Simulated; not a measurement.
Runs of the program on GdPd3. Symmetry: Pm-3m, No. 221, cubic system. The conventional cell has a = 4.080 Å, b = 4.080 Å, c = 4.080 Å, α = 90.00°, β = 90.00°, γ = 90.00°. Gd (site symmetry m-3m) has 12 Pd at 2.88 Å as nearest neighbours. Pd (site symmetry 4/mmm) is surrounded by 4 Gd at 2.88 Å and 8 Pd at 2.88 Å.

| task | level | spin | cell | smearing | gap on the mesh (eV) | pressure (GPa) | moment (μB) | relaxed volume (Å³/atom) |
| --- | --- | --- | --- | --- | --- | --- | --- | --- |
| single point | PBE | off | as given | fermi-dirac 0.05 eV | none | (b) | - | - |
| single point | PBE | collinear, ferromagnetic start | as given | fermi-dirac 0.05 eV | none | 6.8 | 7.04 | - |
| single point | PBE | collinear, ferromagnetic start | as given | gaussian 0.027 eV | none | 6.8 | 7.06 | - |
| relaxation of cell and atoms | BLYP+D4 | collinear, ferromagnetic start | relaxed | fermi-dirac 0.05 eV | - | 0.0 | 7.03 | (a) |
| relaxation of cell and atoms | revPBE+D4 | collinear, ferromagnetic start | relaxed | fermi-dirac 0.05 eV | none | 0.0 | 7.04 | 17.35 |
| single point | PBE | collinear, random start | as given | fermi-dirac 0.05 eV | none | 6.8 | 7.04 | - |
| relaxation of cell and atoms | BLYP+D3(BJ) | collinear, ferromagnetic start | relaxed | fermi-dirac 0.05 eV | - | 0.0 | 7.02 | 16.97 |

Alike in all rows: potentials or basis built-in PAW; k mesh 7 × 7 × 7; cutoff (eV) 420.

Q: Estimate the missing entries.

A: (a) 17.83; (b) 5.2.

Caveats: without U or exact exchange the f levels are misplaced, which can close gaps and shift moments and volumes; spin-orbit coupling is left out, which moves the levels of the heavy elements (some runs); the plane-wave basis is chosen anew once the cell has moved, so the energies of steps on either side of that aren't comparable (some runs); the PAW data sets come from PBE, with cores solved anew for the run's functional, which leaves a small shift of forces and pressure (some runs); pairwise dispersion overbinds metals, which lowers pressure and volume (some runs).

A k mesh can miss the band edges, and the runs leave out spin-orbit coupling on Gd, Pd.

A gap of «none» marks a metal or a gap under the smearing width.

Wall-clock times with 4 atoms in the input: PBE single point (4 runs), 3.7 to 7.1 s each; BLYP+D3(BJ) cell relaxation, 10 s; revPBE+D4 cell relaxation, 15 s; BLYP+D4 cell relaxation, 16 s. They ran on 2 threads of AMD EPYC 7R13 (Zen 3) or Arm Neoverse V2. Launch command: `dft run input.yaml --threads 2 --pin off --max-ram 5632MiB --backend cpu --events-out ev --progress --plain --runs-dir out`. Each time covers all that its run computed. The hosts were shared, so the times are rough. The program was a development build.
